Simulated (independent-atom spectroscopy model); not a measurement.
Calculated thin-foil intensities (RBEB ionisation, xraylib yields and rates) for an ideal detector. Only a fixed set of main lines is modelled (Kα, Kβ; from Sc Lℓ, Lη, Lα, Lβ1-4,6,15, Lγ1-3; from Gd Mα and Mβ, which are rough), and Siegbahn partners within 80 eV are merged at their weighted mean. Lines under 0.5 % are left out. Conditions: 300 keV beam, spectrum up to 40 keV.

Question: Which composition gives this spectrum?

| energy (keV) | relative intensity |
| --- | --- |
| 1.204 | 4.5 |
| 1.245 | 1.7 |
| 1.379 | 100.0 |
| 1.419 | 42.8 |
| 1.490 | 5.9 |
| 2.270 | 80.3 |
| 2.362 | 42.2 |
| 2.905 | 1.9 |
| 3.112 | 0.59 |
| 3.286 | 51.3 |
| 3.487 | 20.1 |
| 3.559 | 5.2 |
| 3.714 | 5.6 |
| 3.922 | 2.3 |
| 4.160 | 1.0 |
| 8.953 | 2.8 |
| 10.172 | 5.5 |
| 10.268 | 48.4 |
| 10.994 | 0.51 |
| 11.208 | 81.4 |
| 11.812 | 0.69 |
| 11.931 | 2.5 |
| 12.213 | 19.0 |
| 12.269 | 10.3 |
| 12.390 | 2.7 |
| 12.494 | 12.2 |
| 12.652 | 0.67 |
| 14.291 | 3.8 |
| 14.625 | 0.63 |
| 14.738 | 0.76 |
| 24.002 | 6.1 |
| 24.210 | 11.4 |
| 27.263 | 3.2 |
| 27.863 | 0.58 |

In this model the signal per atom, relative to the largest, is 0.622 for the peak at 1.379, 1.00 for the peak at 2.270, 0.639 for the peak at 3.286.

A. Tl₅In₃Se₈
B. TlIn₅Se₈
C. TlInSe₂
D. TlIn₅Se₇

Answer: C. Assignments: 1.204 Se Lℓ, 1.245 Se Lη, 1.379 Se Lα1,2, 1.419 Se Lβ1, 1.490 Se Lβ3,4, 2.270 Tl Mα1,2, 2.362 Tl Mβ, 2.905 In Lℓ, 3.112 In Lη, 3.286 In Lα1,2, 3.487 In Lβ1, 3.559 In Lβ3,4, 3.714 In Lβ2,15, 3.922 In Lγ1, 4.160 In Lγ2,3, 8.953 Tl Lℓ, 10.172 Tl Lα2, 10.268 Tl Lα1, 10.994 Tl Lη, 11.208 Se Kα1,2, 11.812 Tl Lβ6, 11.931 Tl Lβ4, 12.213 Tl Lβ1, 12.269 Tl Lβ2,15, 12.390 Tl Lβ3, 12.494 Se Kβ1,3, 12.652 Se Kβ2, 14.291 Tl Lγ1, 14.625 Tl Lγ2, 14.738 Tl Lγ3, 24.002 In Kα2, 24.210 In Kα1, 27.263 In Kβ1,3, 27.863 In Kβ2. Intensity over signal per atom gives Se 100.0/0.622 ≈ 160, Tl 80.3/1.00 ≈ 80, In 51.3/0.639 ≈ 80, in the ratio 2 : 1 : 1.
